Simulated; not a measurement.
One relaxed cell of K2PdCl4 at several levels

A database entry relaxed whole under PBEsol at zero pressure (P4/mmm, No. 123):

```
K Pd Cl
1.0
     6.99770    0.00000    0.00000
     0.00000    6.99770    0.00000
     0.00000    0.00000    4.08612
K Pd Cl
2 1 4
Cartesian
  0.0000 3.4988 2.0431
  3.4988 0.0000 2.0431
  0.0000 0.0000 0.0000
  1.6220 1.6220 0.0000
  5.3757 1.6220 0.0000
  5.3757 5.3757 0.0000
  1.6220 5.3757 0.0000
```

Its volume is 28.58 Å³ an atom, -0.6 % against the entry's 28.77, a cell as deposited in COD (1988).

Single points on this cell with plane-wave PAW DFT (hybrids 420 eV; fermi-dirac occupations of width 0.020 eV; no moments): HSE06 on a 4×4×6 Γ-centred mesh; PBE0 on a 4×4×6 Γ-centred mesh. A PBEsol run on the same cell placed the band edges, to judge whether these meshes hold them.

**Question.** How do gap, pressure and charges move from level to level?

**Answer.** The runs give:

```json
{"level": "HSE06", "gap (eV), or kind": "3.21", "pressure (GPa)": "1.3", "Bader charge of K (e)": "+0.87", "Bader charge of Pd (e)": "+0.64", "Bader charge of Cl (e)": "-0.59"}
{"level": "PBE0", "gap (eV), or kind": "3.98", "pressure (GPa)": "1.2", "Bader charge of K (e)": "+0.87", "Bader charge of Pd (e)": "+0.65", "Bader charge of Cl (e)": "-0.60"}
```

PBE0 keeps its exact exchange at long range, where HSE06 screens it, and its gap is wider by 0.76 eV on their common mesh.

Caveats: the relaxation kept the start's symmetry; HSE06 is read on its mesh and at the zone's corners, PBE0 on its mesh alone; hybrid pressures are good to a few tenths of a GPa; pressure is positive in compression.

Cost: 4 timed runs behind this (inputs of 7 atoms) took 28 s to 8.4 min of wall time each, on 2 threads of Arm Neoverse V1. Launch command: `dft run input.yaml --threads 2 --pin off --max-ram 5632MiB --backend cpu --events-out ev --progress --plain --runs-dir out`. The hosts were shared, so the times are rough. The program was a development build.
